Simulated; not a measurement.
## CaF₂: energy along a strain

CaF₂, Fm-3m, a = 5.463 Å (as given, not relaxed at this level: -1.1 GPa). The program: r2SCAN, PAW, 500 eV, Γ-centred 8×8×8 mesh on 3 atoms, Gaussian smearing 0.05 eV; no spin polarisation. Cell vectors (Å): 0.000 2.731 2.731; 2.731 0.000 2.731; 2.731 2.731 0.000. The cell is strained by x per cent times the pattern (0 0 0 0 1 0) in the order xx yy zz yz xz xy (engineering shears), with fractional coordinates held. y is the free energy over the start, V0 = 13.583 Å³/atom. Symmetry makes y even in x.

```tsv
x (%)	y (meV/atom)
-4.00	?
-2.00	0.69
0.00	0.00
0.50	0.05
1.00	0.18
1.50	0.39
2.50	1.08
3.00	1.55
3.50	2.11
```

Q: Fit y = c2 x² + c4 x⁴ to the other rows, get the stiffness along the pattern, and predict the missing energy.

A: Least squares on the rows shown. y = 0.1733 x² − 9.722×10⁻⁵ x⁴. The clamped-ion stiffness p·C·p = 2 × 1.733 eV × 160.2 / 13.583 Å³ = 41 GPa, which is C55 in these axes (C44 of the cubic crystal) (second derivative at the start, which stands under stress). At x = -4.00 the fit asked for gives 2.75 meV/atom. The run gave 2.75 meV/atom, the same to the digits shown.

Run times: 9 of the runs behind this (r2SCAN single point; inputs of 3 atoms) took 2.6 to 9.1 s of wall time each (median 7.5 s), on one thread of Arm Neoverse V2. The hosts were shared with other jobs. The program was a development build.
